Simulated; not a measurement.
Computed with an electronic-structure code, DFT PBE, scalar-relativistic, plane waves, PAW. All cells share a 420 eV cutoff and Γ-centred k meshes spaced at most 0.3 Å⁻¹ (0.19 for metals, 2π included).

These are static lattice energies at zero pressure. Larger cells and other orderings weren't all tried, so the list isn't exhaustive. The k mesh leaves about 4 meV/atom of noise in metals. No run is spin-polarised.

5 distinct structures were compared, and 2 of them are shown here.

Question: Order these relaxed structures of P2Pd by energy, lowest first, with the energy over the lowest of them.
A. Space group Fm-3m (No. 225), cubic, a = 5.859 Å. P has 4 Pd at 2.54 Å and 6 P at 2.93 Å; around Pd lie 8 P at 2.54 Å.
B. Space group C2/c (No. 15), monoclinic, a = 6.943 Å, b = 5.892 Å, c = 5.911 Å, β = 121.7°. P is coordinated by 2 P at 2.23–2.24 Å and 2 Pd at 2.36 Å; Pd has 4 P at 2.36 Å.

Answer: B (0 meV/atom), A (431 meV/atom).

Timing: 7 of the runs behind this (PBE cell relaxation) took 4.3 s to 6.9 min of wall time each (median 80 s), on 1 to 2 threads of various Arm Neoverse and Intel Xeon processors (where recorded). Some hosts were shared with other jobs. The program was a development build.
